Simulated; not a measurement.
# Dielectric response of MgO (001) films

Wanted: ε of rocksalt MgO (001) by finite fields on slabs, and the band edges against the vacuum where run.

Program: an electronic-structure code. Level of theory: plane-wave DFT, PBE, built-in PAW, in the first sound run; inputs show where later runs differ. Results are calculated unless marked as measured.

Experimental background.

For MgO, rocksalt (bulk crystal), “Electronic structure of alkaline earth and post-transition metal oxides” (2009, arxiv:0908.1581) quotes earlier work: band gap (literature experimental gap) 7.83 eV [Literature value based on experiment; other listed experimental values range from 7.7 to …].

For MgO, rocksalt (wedged single crystal slab, 295 K), “Infrared Optical Properties of Ferropericlase (Mg1-xFexO): Experiment and Theory” (2007, arxiv:0704.2267) gives, by infrared reflectance, oscillator fit: ε∞ (high-frequency dielectric constant) 2.95 ± 0.1.

Most raw output is cut from this account.

### 1. Starting point

The cell holds 6 atoms: 3 Mg and 3 O. Cell: a = 2.977 Å, b = 2.977 Å, c = 22.210 Å, α = 90.0°, β = 90.0°, γ = 90.0°. It derives from MgO (rocksalt MgO). Vacuum lies along c.

### 2. Relaxing the film, 6 atoms, units 3

The structure is relaxed first, because levels and dipoles at a surface follow the positions of the outer atoms.

File input.yaml:

```yaml
crystal:
  lattice:
    - [2.97691955, 0.0, 0.0]
    - [0.0, 2.97691955, 0.0]
    - [0.0, 0.0, 22.21]
  atoms:
    - { symbol: Mg, position: [0.5, 0.5, 0.4052228726] }
    - { symbol: O, position: [0.0, 0.0, 0.4052228726] }
    - { symbol: Mg, position: [0.0, 0.0, 0.5] }
    - { symbol: O, position: [0.5, 0.5, 0.5] }
    - { symbol: Mg, position: [0.5, 0.5, 0.5947771274] }
    - { symbol: O, position: [0.0, 0.0, 0.5947771274] }
kpoints:
  mp_grid: { grid: [10, 10, 1] }
hamiltonian:
  xc: pbe
scf:
  occupations: { method: fixed }
  convergence: { dr2_threshold: 1.0e-09 }
efield:
  axis: 3
  dipole_correction: true
  ramp_position: 0.97
  ramp_width: 0.06
relax:
  f_tol: 0.003
  max_steps: 100
output:
  write_potential: true
  write_density: true
  volumetric_format: npy
```

Command:

```
$ dft run input.yaml --threads 4 --pin off --max-ram 16384MiB --backend cpu --events-out ev --progress --plain --runs-dir out
```

Run time: 13 s. Hardware: 4 threads of Arm Neoverse V1, shared host; peak memory 0.46 GiB.

Relaxation path:

```csv
step,energy less that of the first step (eV),largest force component (eV/Å)
1,0.0000,0.5741
2,-0.0236,0.2005
3,-0.0290,0.0589
4,-0.0298,0.0137
5,-0.0299,0.0004
```

The run keeps the 8 symmetry operations that it works with, so distortions that break them were not tested.

The atoms that moved most (Å):

```csv
atom,dx,dy,dz,length
O6,0.000,0.000,0.061,0.061
O2,0.000,0.000,-0.061,0.061
Mg1,0.000,0.000,-0.014,0.014
Mg5,0.000,0.000,0.014,0.014
```

Final coordinates:

```xyz
6
Lattice="2.9769 0.0000 0.0000 0.0000 2.9769 0.0000 0.0000 0.0000 22.2100" Properties=species:S:1:pos:R:3
Mg    1.4885    1.4885    8.9857
O     0.0000    0.0000    8.9392
Mg    0.0000    0.0000   11.1050
O     1.4885    1.4885   11.1050
Mg    1.4885    1.4885   13.2243
O     0.0000    0.0000   13.2708
```

Numbers from this step:

```yaml
gap_on_the_k_mesh: 3.499 eV
dipole_along_the_normal: -1.07e-8 e·Å
ionisation_energy_upper_face: 5.225 eV
electron_affinity_upper_face: 1.726 eV
```

Running mean over 2.105 Å of the planar mean; the ramp of the sawtooth is left out. Table of electron's electrostatic potential energy less the highest filled level by z:

```csv
z (Å),electron's electrostatic potential energy less the highest filled level (eV)
2.96,5.23
3.41,5.23
3.85,5.23
4.29,5.22
4.74,5.22
5.18,5.22
5.63,5.22
6.07,5.19
6.51,5.12
6.96,4.86
7.40,3.88
7.85,0.660
8.29,-3.12
8.74,-4.62
9.18,-4.97
9.62,-4.92
10.07,-4.85
10.51,-5.03
10.96,-5.15
11.25,-5.15
11.70,-5.03
12.14,-4.85
12.59,-4.92
13.03,-4.97
13.47,-4.62
13.92,-3.12
14.36,0.660
14.81,3.88
15.25,4.86
15.70,5.12
16.14,5.19
16.58,5.22
17.03,5.22
17.47,5.22
17.92,5.22
18.36,5.23
18.80,5.23
19.25,5.23
```

The relaxation took 5 steps and lowered the energy by 0.030 eV; the largest force on the free atoms ends at 3.6e-4 eV/Å.

The gap is 3.50 eV, with the valence edge 5.23 eV and the conduction edge 1.73 eV under the upper vacuum level.

### 3. Single point on the relaxed film, 6 atoms, units 3

The film was relaxed beforehand; a single point on the relaxed positions gives its levels and potential.

input.yaml, the sections that differ from step 2:

```yaml
crystal:
  lattice:
    - [2.97691955, 0.0, 0.0]
    - [0.0, 2.97691955, 0.0]
    - [0.0, 0.0, 22.21]
  atoms:
    - { symbol: Mg, position: [0.5, 0.5, 0.4045781726] }
    - { symbol: O, position: [0.0, 0.0, 0.4024864091] }
    - { symbol: Mg, position: [0.0, 0.0, 0.4999999998] }
    - { symbol: O, position: [0.5, 0.5, 0.5000000001] }
    - { symbol: Mg, position: [0.5, 0.5, 0.5954218272] }
    - { symbol: O, position: [0.0, 0.0, 0.5975135912] }
output:
  eigenvalues: true
  write_potential: true
  write_density: true
  volumetric_format: npy
# kpoints, hamiltonian, scf, efield: as in step 2
# relax: removed
```

It took 4 s on 4 threads; peak memory 0.46 GiB.

Numbers from this step:

* gap on the k-mesh: 3.500 eV
* dipole along the normal: -2.62e-8 e·Å

Running mean over 2.105 Å of the planar mean; the ramp of the sawtooth is left out. Table of electron's electrostatic potential energy less the highest filled level by z:

```csv
z (Å),electron's electrostatic potential energy less the highest filled level (eV)
3,5.23
4,5.23
5,5.22
6,5.20
7,4.81
8,-0.779
9,-4.88
10,-4.85
11,-5.15
12,-4.89
13,-4.97
14,-2.53
15,4.48
16,5.18
17,5.22
18,5.23
19,5.23
```

The gap is 3.50 eV, with the valence edge 5.23 eV and the conduction edge 1.73 eV under the upper vacuum level.

### 4. Single point, 6 atoms, units 3, field 0.05 V/Å

A sawtooth potential applies the field, turning back in the middle of the vacuum. With the dipole correction the typed value is the field outside the slab. The induced dipole is small, so the SCF threshold is tight.

input.yaml: that of step 3 with these lines changed.

```diff
@@ -18,3 +18,3 @@
   occupations: { method: fixed }
-  convergence: { dr2_threshold: 1.0e-09 }
+  convergence: { dr2_threshold: 1.0e-10 }
 efield:
@@ -24,4 +24,4 @@
   ramp_width: 0.06
+  amplitude: 0.05
 output:
-  eigenvalues: true
   write_potential: true
```

Run time: 4.8 s. Hardware: 4 threads; peak memory 0.45 GiB; 18 s of CPU time.

Numbers from this step:

* gap on the k-mesh: 3.487 eV
* dipole along the normal: 0.01328 e·Å

The dipole is 0.0133 e·Å, and the gap on the mesh 3.487 eV.

### 5. Single point, 6 atoms, units 3, field -0.05 V/Å

input.yaml: that of step 4 with these lines changed.

```diff
@@ -24,3 +24,3 @@
   ramp_width: 0.06
-  amplitude: 0.05
+  amplitude: -0.05
 output:
```

Wall time 4.8 s (4 threads); peak memory 0.45 GiB; 18 s of CPU time.

The dipole is -0.0133 e·Å, and the gap on the mesh 3.487 eV.

### 6. Response with the atoms held, 6 atoms, units 3

This step: plane-wave DFT, PBE, built-in PAW; response to a field along the normal, atoms held.

The two fields give this film's response with the atoms held: the electronic part.

Numbers from this step:

```
equivalent conductor thickness p/(ε₀AE) : 5.423 Å
distance between the outer atoms        : 4.332 Å
thickness                               : 6.315 Å
```

Local field over the applied field, running mean. From the potentials at -0.05 and 0.05 V/Å; running mean over 2.105 Å, taken twice. Table of local field over applied field by z:

z (Å), local field over applied field and a bar from the least value:
```
      4.0      0.999 ##############################
      4.5      0.996 ##############################
      5.0      0.990 ##############################
      5.5      0.975 #############################
      6.0      0.939 ############################
      6.5      0.869 #########################
      7.0      0.759 ####################
      7.5      0.618 ##############
      8.0      0.472 ########
      8.5      0.357 ####
      9.0      0.289 #
      9.5      0.266 
     10.0      0.272 
     10.5      0.283 #
     11.0      0.289 #
     11.5      0.287 #
     12.0      0.277 
     12.5      0.266 
     13.0      0.274 
     13.5      0.323 ##
     14.0      0.418 ######
     14.5      0.555 ############
     15.0      0.702 ##################
     15.5      0.827 #######################
     16.0      0.914 ###########################
     16.5      0.963 #############################
     17.0      0.985 #############################
     17.5      0.995 ##############################
     18.0      0.998 ##############################
```

The induced electron density oscillates, so the rows of the table below give means over windows of 0.5 Å about each position, cut where the curve ends. Its maxima inside the range that stand out by 2 % of the span (Å: e/Å³ per V/Å): 8.00: 0.00352, 9.03: 6.0e-4, 10.51: 0.00186, 11.25: 1.1e-4, 12.59: 0.0023, 13.47: 6.0e-4. Its minima: 8.74: -6.0e-4, 9.62: -0.0023, 10.96: -1.1e-4, 11.70: -0.00186, 13.18: -6.0e-4, 14.21: -0.00352.

Electrons, planar mean, per unit field. The induced electron density by z; means over each step:

z (Å), induced electron density (e/Å³ per V/Å) and a bar from the least value:
```
      4.0    0.00000 ##############
      4.5    0.00001 ###############
      5.0    0.00003 ###############
      5.5    0.00009 ###############
      6.0    0.00024 ################
      6.5    0.00059 #################
      7.0    0.00134 #####################
      7.5    0.00261 ###########################
      8.0    0.00332 ##############################
      8.5    0.00105 ###################
      9.0   -0.00003 ##############
      9.5   -0.00186 ######
     10.0   -0.00046 ############
     10.5    0.00147 #####################
     11.0    0.00019 ###############
     11.5   -0.00105 ##########
     12.0   -0.00070 ###########
     12.5    0.00180 #######################
     13.0    0.00062 #################
     13.5   -0.00011 ##############
     14.0   -0.00281 #
     14.5   -0.00310 
     15.0   -0.00184 ######
     15.5   -0.00083 ###########
     16.0   -0.00035 #############
     16.5   -0.00013 ##############
     17.0   -0.00005 ##############
     17.5   -0.00002 ##############
     18.0   -0.00001 ##############
```

By hand: between -0.05 and 0.05 V/Å the dipole changes by 0.02656 e·Å, a slope of 0.2656 e·Å²/V. A perfect conductor of thickness t has p = ε₀AEt, so t = 180.95 × 0.2656 / 8.862 = 5.42 Å (e/ε₀ = 180.95 V·Å, A in Å²).

The induced dipole is that of a conductor 5.42 Å thick.

### 7. Field on, atoms free, 6 atoms, field 0.05 V/Å

This step: plane-wave DFT, PBE, built-in PAW.

Now the atoms may follow the field. A weak field makes forces of meV/Å to tens of meV/Å, so the force tolerance is set well below the usual one.

input.yaml: that of step 5 with these lines changed.

```diff
@@ -24,3 +24,6 @@
   ramp_width: 0.06
-  amplitude: -0.05
+  amplitude: 0.05
+relax:
+  f_tol: 0.0006
+  max_steps: 70
 output:
```

It took 10 s on 4 threads; peak memory 0.44 GiB.

Hardly anything moved in the relaxation; the energy changed by under 0.2 meV an atom.

This step gave:

* gap on the k-mesh: 3.496 eV
* dipole along the normal: 0.01697 e·Å

The relaxation took 4 steps and lowered the energy by 9.2e-5 eV; the largest force on the free atoms ends at 2.5e-4 eV/Å.

The dipole is 0.0170 e·Å, and the gap on the mesh 3.496 eV.

### 8. Relaxing in the field, 6 atoms, field -0.05 V/Å

The opposite sign, again from the field-free geometry; the difference of the two cancels what relaxes without a field.

input.yaml: that of step 7 with these lines changed.

```diff
@@ -24,3 +24,3 @@
   ramp_width: 0.06
-  amplitude: 0.05
+  amplitude: -0.05
 relax:
```

The job ended after 10 s (4 threads; peak memory 0.45 GiB).

No atom moved by 0.005 Å in the relaxation.

The relaxation took 4 steps and lowered the energy by 9.2e-5 eV; the largest force on the free atoms ends at 2.5e-4 eV/Å.

The dipole is -0.0170 e·Å, and the gap on the mesh 3.496 eV.

### 9. Response with the atoms relaxed, 6 atoms, units 3

This step: plane-wave DFT, PBE, built-in PAW; response to a field along the normal, atoms relaxed.

The two relaxed runs give the static response.

Numbers from this step:

```yaml
equivalent_conductor_thickness_p_eps_0ae: 6.929 Å
```

Local field over the applied field, running mean. From the potentials at -0.05 and 0.05 V/Å; running mean over 2.105 Å, taken twice. The local field over applied field by z:

```csv
z (Å),local field over applied field
4.00,0.999
4.44,0.997
4.74,0.995
5.18,0.988
5.48,0.980
5.92,0.953
6.37,0.892
6.66,0.832
7.11,0.702
7.40,0.588
7.85,0.398
8.29,0.229
8.59,0.151
9.03,0.0596
9.33,0.0284
9.77,0.0237
10.22,0.0478
10.51,0.0546
10.96,0.0476
11.25,0.0476
11.70,0.0546
11.99,0.0478
12.44,0.0237
12.88,0.0284
13.18,0.0596
13.62,0.151
13.92,0.229
14.36,0.398
14.81,0.588
15.10,0.702
15.55,0.832
15.84,0.892
16.29,0.953
16.73,0.980
17.03,0.988
17.47,0.995
17.77,0.997
18.21,0.999
```

The induced dipole is that of a conductor 6.93 Å thick.

### 10. Relaxing the film, 8 atoms, units 4

This step: plane-wave DFT, PBE, built-in PAW.

System of this step: MgO (001), 4 units. The cell holds 8 atoms: 4 Mg and 4 O. Cell: a = 2.977 Å, b = 2.977 Å, c = 24.315 Å, α = 90.0°, β = 90.0°, γ = 90.0°. It derives from MgO (rocksalt MgO). Vacuum lies along c.

The next thickness, treated alike, so that differences show the interior and the faces cancel.

File input.yaml:

```yaml
crystal:
  lattice:
    - [2.97691955, 0.0, 0.0]
    - [0.0, 2.97691955, 0.0]
    - [0.0, 0.0, 24.315]
  atoms:
    - { symbol: Mg, position: [0.5, 0.5, 0.3701418877] }
    - { symbol: O, position: [0.0, 0.0, 0.3701418877] }
    - { symbol: Mg, position: [0.0, 0.0, 0.4567139626] }
    - { symbol: O, position: [0.5, 0.5, 0.4567139626] }
    - { symbol: Mg, position: [0.5, 0.5, 0.5432860374] }
    - { symbol: O, position: [0.0, 0.0, 0.5432860374] }
    - { symbol: Mg, position: [0.0, 0.0, 0.6298581123] }
    - { symbol: O, position: [0.5, 0.5, 0.6298581123] }
kpoints:
  mp_grid: { grid: [10, 10, 1] }
hamiltonian:
  xc: pbe
scf:
  occupations: { method: fixed }
  convergence: { dr2_threshold: 1.0e-09 }
efield:
  axis: 3
  dipole_correction: true
  ramp_position: 0.97
  ramp_width: 0.06
relax:
  f_tol: 0.003
  max_steps: 100
output:
  write_potential: true
  write_density: true
  volumetric_format: npy
```

Run time: 19 s. Hardware: 4 threads; peak memory 0.52 GiB.

The steps of the relaxation:

```csv
step,energy less that of the first step (eV),largest force component (eV/Å)
1,0.0000,0.5714
2,-0.0263,0.1409
3,-0.0340,0.0586
4,-0.0353,0.0131
5,-0.0354,0.0006
```

Forces are held to the 8 operations that the run works with; a distortion that breaks them can't arise in this run.

The atoms that moved most (Å):

```csv
atom,dx,dy,dz,length
O8,0.000,0.000,0.080,0.080
O2,0.000,0.000,-0.080,0.080
Mg7,0.000,0.000,0.032,0.032
Mg1,0.000,0.000,-0.032,0.032
Mg3,0.000,0.000,-0.024,0.024
Mg5,0.000,0.000,0.024,0.024
O4,0.000,0.000,-0.015,0.015
O6,0.000,0.000,0.015,0.015
```

The relaxation took 5 steps and lowered the energy by 0.035 eV; the largest force on the free atoms ends at 6.0e-4 eV/Å.

The gap is 3.59 eV, with the valence edge 5.23 eV and the conduction edge 1.63 eV under the upper vacuum level.

### 11. Single point on the relaxed film, 8 atoms, units 4

input.yaml, the sections that differ from step 10:

```yaml
crystal:
  lattice:
    - [2.97691955, 0.0, 0.0]
    - [0.0, 2.97691955, 0.0]
    - [0.0, 0.0, 24.315]
  atoms:
    - { symbol: Mg, position: [0.5, 0.5, 0.3688352364] }
    - { symbol: O, position: [0.0, 0.0, 0.3668577062] }
    - { symbol: Mg, position: [0.0, 0.0, 0.4557470185] }
    - { symbol: O, position: [0.5, 0.5, 0.4561099052] }
    - { symbol: Mg, position: [0.5, 0.5, 0.5442529815] }
    - { symbol: O, position: [0.0, 0.0, 0.5438900948] }
    - { symbol: Mg, position: [0.0, 0.0, 0.6311647636] }
    - { symbol: O, position: [0.5, 0.5, 0.6331422938] }
output:
  eigenvalues: true
  write_potential: true
  write_density: true
  volumetric_format: npy
  elf: true
# kpoints, hamiltonian, scf, efield: as in step 10
# relax: removed
```

Run time: 5.8 s. Hardware: 4 threads; peak memory 0.55 GiB; 22 s of CPU time.

The gap is 3.59 eV, with the valence edge 5.23 eV and the conduction edge 1.63 eV under the upper vacuum level.

### 12. Atoms held, 8 atoms, units 4, field 0.05 V/Å

input.yaml: that of step 11 with these lines changed.

```diff
@@ -20,3 +20,3 @@
   occupations: { method: fixed }
-  convergence: { dr2_threshold: 1.0e-09 }
+  convergence: { dr2_threshold: 1.0e-10 }
 efield:
@@ -26,4 +26,4 @@
   ramp_width: 0.06
+  amplitude: 0.05
 output:
-  eigenvalues: true
   write_potential: true
@@ -31,2 +31 @@
   volumetric_format: npy
-  elf: true
```

Run time: 7.1 s. Hardware: 4 threads; peak memory 0.53 GiB; 27 s of CPU time.

The dipole is 0.0169 e·Å, and the gap on the mesh 3.563 eV.

### 13. Atoms held, 8 atoms, units 4, field -0.05 V/Å

input.yaml: that of step 12 with these lines changed.

```diff
@@ -26,3 +26,3 @@
   ramp_width: 0.06
-  amplitude: 0.05
+  amplitude: -0.05
 output:
```

Run time: 7 s. Hardware: 4 threads; peak memory 0.53 GiB; 27 s of CPU time.

The dipole is -0.0169 e·Å, and the gap on the mesh 3.563 eV.

### 14. Response with the atoms held, 8 atoms, units 4

This step: plane-wave DFT, PBE, built-in PAW; response to a field along the normal, atoms held.

Local field over the applied field, running mean. From the potentials at -0.05 and 0.05 V/Å; running mean over 2.105 Å, taken twice. The local field over applied field by z:

```csv
z (Å),local field over applied field
4.5,0.996
5.0,0.990
5.5,0.974
6.0,0.937
6.5,0.866
7.0,0.754
7.5,0.613
8.0,0.468
8.5,0.354
9.0,0.288
9.5,0.266
10.0,0.273
10.5,0.286
11.0,0.296
11.5,0.302
12.0,0.305
12.5,0.304
13.0,0.300
13.5,0.293
14.0,0.282
14.5,0.268
15.0,0.269
15.5,0.307
16.0,0.391
16.5,0.519
17.0,0.668
17.5,0.800
18.0,0.897
18.5,0.954
19.0,0.981
19.5,0.993
20.0,0.998
```

The induced dipole is that of a conductor 6.91 Å thick.

### 15. Relaxing the film, 10 atoms, units 5

This step: plane-wave DFT, PBE, built-in PAW.

System of this step: MgO (001), 5 units. The cell holds 10 atoms: 5 Mg and 5 O. Its edges and angles: a = 2.977 Å, b = 2.977 Å, c = 26.420 Å, α = 90.0°, β = 90.0°, γ = 90.0°. It derives from MgO (rocksalt MgO). Vacuum lies along c.

File input.yaml:

```yaml
crystal:
  lattice:
    - [2.97691955, 0.0, 0.0]
    - [0.0, 2.97691955, 0.0]
    - [0.0, 0.0, 26.42]
  atoms:
    - { symbol: Mg, position: [0.5, 0.5, 0.340651022] }
    - { symbol: O, position: [0.0, 0.0, 0.340651022] }
    - { symbol: Mg, position: [0.0, 0.0, 0.420325511] }
    - { symbol: O, position: [0.5, 0.5, 0.420325511] }
    - { symbol: Mg, position: [0.5, 0.5, 0.5] }
    - { symbol: O, position: [0.0, 0.0, 0.5] }
    - { symbol: Mg, position: [0.0, 0.0, 0.579674489] }
    - { symbol: O, position: [0.5, 0.5, 0.579674489] }
    - { symbol: Mg, position: [0.5, 0.5, 0.659348978] }
    - { symbol: O, position: [0.0, 0.0, 0.659348978] }
kpoints:
  mp_grid: { grid: [10, 10, 1] }
hamiltonian:
  xc: pbe
scf:
  occupations: { method: fixed }
  convergence: { dr2_threshold: 1.0e-09 }
efield:
  axis: 3
  dipole_correction: true
  ramp_position: 0.97
  ramp_width: 0.06
relax:
  f_tol: 0.003
  max_steps: 100
output:
  write_potential: true
  write_density: true
  volumetric_format: npy
```

Wall time 20 s (4 threads); peak memory 0.62 GiB.

The steps of the relaxation:

```csv
step,energy less that of the first step (eV),largest force component (eV/Å)
1,0.0000,0.5711
2,-0.0290,0.1626
3,-0.0386,0.0628
4,-0.0401,0.0025
```

The run keeps the 8 symmetry operations that it works with, so distortions that break them were not tested.

The atoms that moved most (Å):

```csv
atom,dx,dy,dz,length
O2,0.000,0.000,-0.097,0.097
O10,0.000,0.000,0.097,0.097
Mg9,0.000,0.000,0.049,0.049
Mg1,0.000,0.000,-0.049,0.049
Mg7,0.000,0.000,0.041,0.041
Mg3,0.000,0.000,-0.041,0.041
O4,0.000,0.000,-0.033,0.033
O8,0.000,0.000,0.033,0.033
```

The relaxation took 4 steps and lowered the energy by 0.040 eV; the largest force on the free atoms ends at 0.0025 eV/Å.

The gap is 3.65 eV, with the valence edge 5.22 eV and the conduction edge 1.58 eV under the upper vacuum level.

(Continued in part 2 of 3.)

[Logs are printed without paths, hosts, clocks, repeated set-up lines and the standing remarks that a program may print on its own settings, such as how far it seeks lower states.]

[Hosts, paths, dates, database ids (printed as entryN), source tags and the programs' standing remarks are cut or masked in the printed files.]

[Maps of the electrostatic potential energy from the program leave out the sawtooth potential of an applied field or a dipole correction, so their vacuum need not be flat; planar profiles and work functions include it.]
